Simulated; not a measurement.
Runs of the program on HgS. The structure is cubic, space group Fm-3m (No. 225). The conventional cell has a = 5.582 Å, b = 5.582 Å, c = 5.582 Å, α = 90.00°, β = 90.00°, γ = 90.00°. Around Hg (site symmetry m-3m) lie 6 S at 2.79 Å. Around S (site symmetry m-3m) lie 6 Hg at 2.79 Å. Measurements of this composition are mostly on another form, of space group No. 152.

| task | level | potentials or basis | spin | k mesh | cutoff (eV) | smearing | basis error allowed | mesh quality | gap on the mesh (eV) | pressure (GPa) |
| --- | --- | --- | --- | --- | --- | --- | --- | --- | --- | --- |
| band structure | PBE | all-electron LAPW, relativistic spinors | SOC, no magnetisation | 6 × 6 × 6 | 202 | fermi-dirac 0.05 eV | 0.001 eV/atom | coarse | - | -0.9 |
| single point | PBE | all-electron LAPW, scalar-relativistic | off | 8 × 8 × 8 | 202 | gaussian 0.019 eV | 0.001 eV/atom | not flagged | none | -0.7 |
| single point | PBE | all-electron LAPW, scalar-relativistic | off | 3 × 3 × 3 | 178 | fermi-dirac 0.06 eV | 0.003 eV/atom | coarse | none | (a) |
| phonons | PBEsol | all-electron LAPW, scalar-relativistic | off | 6 × 6 × 6 | 216 | fermi-dirac 0.05 eV | 0.001 eV/atom | coarse | none | - |
| single point | PBE | all-electron LAPW, scalar-relativistic | off | 8 × 8 × 8 | 202 | gaussian 0.013 eV | 0.001 eV/atom | not flagged | none | -0.7 |

Alike in all rows: cell as given.

**Question.** Fill in the values left out.

**Answer.** (a) 2.2.

Caveats: some runs use coarse meshes; the k mesh is thin for a metal, which can move the energy by tens of meV per atom (some runs); a metal's response needs a denser mesh (some runs).

A k mesh can miss the band edges, and rows without SOC leave out spin-orbit coupling on Hg.

A gap of «none» marks a metal or a gap under the smearing width.

Wall-clock times: PBE single point (3 runs, 2 atoms), 1.8 to 7.6 s each; PBEsol phonon run, 28 s; PBE band structure with spin-orbit coupling (2 atoms), 1.7 min. They ran on one thread of Arm Neoverse V1. Launch command: `dft run input.yaml --threads 1 --pin off --max-ram 3072MiB --backend cpu --events-out ev --progress --plain --runs-dir out`. This isn't a like-for-like benchmark. The hosts were shared, and the program was a development build.
